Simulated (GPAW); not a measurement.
Here is a GPAW 26.7.0 calculation.

File run.py:

```python
from ase import Atoms
from ase.eos import EquationOfState
from ase.io import Trajectory
from ase.units import GPa
from ase.parallel import parprint
from gpaw import GPAW, PW, setup_paths

setup_paths.insert(0, '.')

atoms = Atoms(['Sn', 'Sn', 'Zn', 'Zn', 'O', 'O', 'O', 'O', 'O', 'O'],
              cell=[[2.6754450381, 1.5446689129, 4.7414820938],
                    [-2.6754450381, 1.5446689129, 4.7414820938],
                    [0.0, -3.0893378259, 4.7414820938]],
              scaled_positions=[[0.501844, 0.501844, 0.501844],
                                [0.001844, 0.001844, 0.001844],
                                [0.784072, 0.784072, 0.784072],
                                [0.284072, 0.284072, 0.284072],
                                [0.392769, 0.107106, 0.712808],
                                [0.712808, 0.392769, 0.107106],
                                [0.107106, 0.712808, 0.392769],
                                [0.212808, 0.607106, 0.892769],
                                [0.607106, 0.892769, 0.212808],
                                [0.892769, 0.212808, 0.607106]],
              pbc=True)

traj = Trajectory('eos.traj', 'w')
volumes, energies = [], []
for x in [0.94, 0.96, 0.98, 1.0, 1.02, 1.04, 1.06]:
    a = atoms.copy()
    a.set_cell(atoms.cell * x**(1 / 3), scale_atoms=True)
    calc = GPAW(mode=PW(800),
                xc='PBEsol',
                kpts={'size': (4, 4, 4), 'gamma': True},
                occupations={'name': 'fermi-dirac', 'width': 0.05},
                nbands=69,
                convergence={'density': 1e-05, 'energy': 1e-05},
                maxiter=150,
                txt=f'eos-{x:.2f}.txt')
    a.calc = calc
    energies.append(a.get_potential_energy(force_consistent=True))
    volumes.append(a.get_volume())
    p = -a.get_stress()[:3].mean() / GPa
    calc.write(f'eos-{x:.2f}.gpw')
    traj.write(a)
    parprint(f'{x:.2f} {volumes[-1]:10.4f} A^3 {energies[-1]:14.6f} eV {p:9.3f} GPa', flush=True)

v0, e0, B = EquationOfState(volumes, energies, eos='birchmurnaghan').fit()
parprint(f'V0 = {v0:.4f} A^3, E0 = {e0:.6f} eV, B0 = {B / GPa:.2f} GPa')
```

Potentials or basis: PAW data sets generated in the run's folder for this functional, pw.

Command:

```bash
$ gpaw-setup -f PBEsol O Sn Zn
$ OMP_NUM_THREADS=1 mpirun -n 4 gpaw python run.py
```

What does it give for the equilibrium volume?

11.23 Å³/atom.

What does it give for the pressure derivative of the bulk modulus?

4.8.

Estimate the bulk modulus at fixed shape and positions.

192 GPa.

Energy against volume, from the lowest point:
| volume (Å³/atom) | energy (meV/atom) |
| --- | --- |
| 11.052 | 1.58 |
| 11.287 | 0.00 |
| 11.522 | 4.15 |
| 11.757 | 13.37 |
| 11.992 | 27.10 |
| 12.227 | 44.82 |
| 12.462 | 66.07 |

Caveat: the cell was scaled at fixed shape and fractional positions, which overstates the stiffness of a crystal with free parameters, most of all of layers and chains.

The PBEsol equation of state behind this (10 atoms in its input) took 16 min on 4 MPI ranks of Intel Xeon at 2.5 GHz (Skylake/Cascade Lake). The host was shared, so the time is rough.
